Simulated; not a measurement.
Energy landscape near a LiWN$_{2}$ structure

All numbers below come from DFT PBE, scalar-relativistic, plane waves, PAW.

Cutoff 420 eV; k points 18×18×18 on the computed 4-atom cell (Γ-centred); Gaussian smearing, width 0.10 eV; no spin polarisation.

Reference cell:

```
Li W N
1.0
     1.48045    0.85474    5.40335
    -1.48045    0.85474    5.40335
     0.00000   -1.70947    5.40335
Li W N
1 1 2
Direct
  0.17090 0.17090 0.17090
  0.99669 0.99669 0.99669
  0.40392 0.40392 0.40392
  0.58848 0.58848 0.58848
```

Each variant moves atoms of this cell by the vectors given, if any (Å), and then applies a symmetric strain (tensor components, Cartesian axes). The reference cell isn't relaxed at this level. Energies are per atom at zero smearing, counted from the lowest variant. Pressure is positive in compression.

1. strain (xx yy zz yz xz xy, %) 0.15 0.15 -8.85 0.00 0.00 0.00; moves: Li1 (0.000, 0.000, -0.011); W2 (0.000, 0.000, -0.013); N3 (0.000, 0.000, 0.051); N4 (0.000, 0.000, -0.027)
2. strain (xx yy zz yz xz xy, %) -4.82 -4.82 4.18 0.00 0.00 0.00; moves: Li1 (0.000, 0.000, -0.078); W2 (0.000, 0.000, -0.028); N3 (0.000, 0.000, 0.022); N4 (0.000, 0.000, 0.084)
3. strain (xx yy zz yz xz xy, %) -2.10 -2.10 0.90 0.00 0.00 0.00; moves: Li1 (0.000, 0.000, 0.047); W2 (0.000, 0.000, -0.026); N3 (0.000, 0.000, 0.006); N4 (0.000, 0.000, -0.026)

| result | ΔE (meV/atom) | P (GPa) | largest force (eV/Å) |
| --- | --- | --- | --- |
| A | 54.8 | 14.45 | 0.98 |
| B | 106.9 | 22.70 | 2.96 |
| C | 0.0 | 5.56 | 0.87 |

Task: Which variant gave which result?

Result: A is 1, B is 2, C is 3.

Spin–orbit coupling is left out, which can shift energies with elements as heavy as these. Spin polarisation was left out, and a magnetic state may lie lower.

Timing: 3 timed runs behind this (PBE single point; inputs of 4 atoms) took 35 to 48 s of wall time each, on one thread (processor not recorded). Launch command: `dft run input.yaml --threads 1 --pin off --max-ram 1331MiB --backend cpu --events-out ev --progress --plain --runs-dir out`. The program was a development build.
